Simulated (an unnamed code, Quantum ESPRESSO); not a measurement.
This is a calculation of SiO2 for Quantum ESPRESSO 7.5 (ASE script). The cell comes from a database or a generator and needn't be the stable form of this composition.

run.py

```python
import numpy as np
from ase.calculators.espresso import Espresso, EspressoProfile
from ase.io import read

atoms = read('SiO2.cif')

input_data = {
    'control': {'calculation': 'scf', 'prefix': 'pwscf', 'outdir': './tmp', 'tprnfor': True, 'tstress': True, 'disk_io': 'nowf'},
    'system': {'ecutwfc': 55.0, 'ecutrho': 440.0, 'nbnd': 33, 'occupations': 'smearing', 'smearing': 'fd', 'degauss': 0.00367493},
    'electrons': {'conv_thr': 1.8e-09, 'electron_maxstep': 120, 'mixing_beta': 0.5},
}
pseudopotentials = {'Si': 'Si.pbe-n-rrkjus_psl.1.0.0.UPF', 'O': 'O.pbe-n-kjpaw_psl.0.1.UPF'}
profile = EspressoProfile(command='pw.x', pseudo_dir='pseudo')
dft = Espresso(profile=profile, input_data=input_data, pseudopotentials=pseudopotentials, kpts=(6, 6, 5), koffset=(0, 0, 0))
atoms.calc = dft

print(f'energy {atoms.get_potential_energy():.8f} eV')
print('forces (eV/A)')
print(np.round(atoms.get_forces(), 6))
print('stress (eV/A^3, Voigt)')
print(np.round(atoms.get_stress(), 8))
print(f'Fermi level {dft.get_fermi_level():.4f} eV')
```

SiO2.cif

```cif
data_SiO2
_cell_length_a 4.91655781
_cell_length_b 4.91655781
_cell_length_c 5.43162525
_cell_angle_alpha 90.00000000
_cell_angle_beta 90.00000000
_cell_angle_gamma 120.00000000
_space_group_name_H-M_alt 'P1'
_space_group_name_Hall 'P 1'
_space_group_IT_number 1
loop_
_space_group_symop_operation_xyz
'x,y,z'
loop_
_atom_site_label
_atom_site_type_symbol
_atom_site_symmetry_multiplicity
_atom_site_Wyckoff_symbol
_atom_site_fract_x
_atom_site_fract_y
_atom_site_fract_z
_atom_site_occupancy
Si1 Si 1 a 0.4687982300 0.0000000000 0.6666666667 1
Si2 Si 1 a 0.5312017700 0.5312017700 0.0000000000 1
Si3 Si 1 a 0.0000000000 0.4687982300 0.3333333333 1
O1 O 1 a 0.7314397900 0.1445383600 0.4521804000 1
O2 O 1 a 0.8554616400 0.5869014300 0.1188470667 1
O3 O 1 a 0.4130985700 0.2685602100 0.7855137333 1
O4 O 1 a 0.2685602100 0.4130985700 0.2144862667 1
O5 O 1 a 0.5869014300 0.8554616400 0.8811529333 1
O6 O 1 a 0.1445383600 0.7314397900 0.5478196000 1
```

Potentials or basis: SSSP 1.3 efficiency PBE.

The run is started by

```sh
$ OMP_NUM_THREADS=1 python run.py
```

Problem. Set up the same calculation for the unnamed code. Potentials or basis there: unnamed-code NC, cutoff 1240 eV.

Solution. As run (cutoffs and basis follow the program's own potentials, and thresholds, step limits or extra output files can differ):

The input input.yaml:

```yaml
crystal:
  lattice:
    - [4.9165578074, 0.0, 0.0]
    - [-2.4582789037, 4.2578639604, 0.0]
    - [0.0, 0.0, 5.4316252501]
  atoms:
    - { symbol: Si, position: [0.46879823, 0.0, 0.6666666667] }
    - { symbol: Si, position: [0.53120177, 0.53120177, 0.0] }
    - { symbol: Si, position: [0.0, 0.46879823, 0.3333333333] }
    - { symbol: O, position: [0.73143979, 0.14453836, 0.4521804] }
    - { symbol: O, position: [0.85546164, 0.58690143, 0.1188470667] }
    - { symbol: O, position: [0.41309857, 0.26856021, 0.7855137333] }
    - { symbol: O, position: [0.26856021, 0.41309857, 0.2144862667] }
    - { symbol: O, position: [0.58690143, 0.85546164, 0.8811529333] }
    - { symbol: O, position: [0.14453836, 0.73143979, 0.5478196] }
hamiltonian:
  xc: pbe
  pseudopotentials: { kind: nc }
kpoints:
  mp_grid: { grid: [6, 6, 5] }
scf:
  occupations: { method: fermi_dirac, width: 0.05 }
output:
  forces: true
  stress: true
  eigenvalues: true
```

Potentials or basis: unnamed-code NC.

Command:

```sh
$ dft run input.yaml --threads 4 --pin off --max-ram 11264MiB --backend cpu --events-out ev --progress --plain --runs-dir out
```

Both were run:

|  | Quantum ESPRESSO | unnamed code |
| --- | --- | --- |
| Pressure | 6.0 GPa | 5.7 GPa |
| Largest force | 0.313 eV/Å | 0.280 eV/Å |

The unnamed code's pressure holds a Pulay term of +0.05 GPa for its cutoff of 1240 eV, which the other run lacks.

Where the unnamed code's input types no cutoff or centring, it takes its own default and a Γ-centred mesh.

Pressure is positive in compression.

Wall times with 9 atoms in the input: PBE single point in the unnamed code, 10 s on 4 threads of Arm Neoverse V2. The hosts were shared, and the unnamed code was a development build.
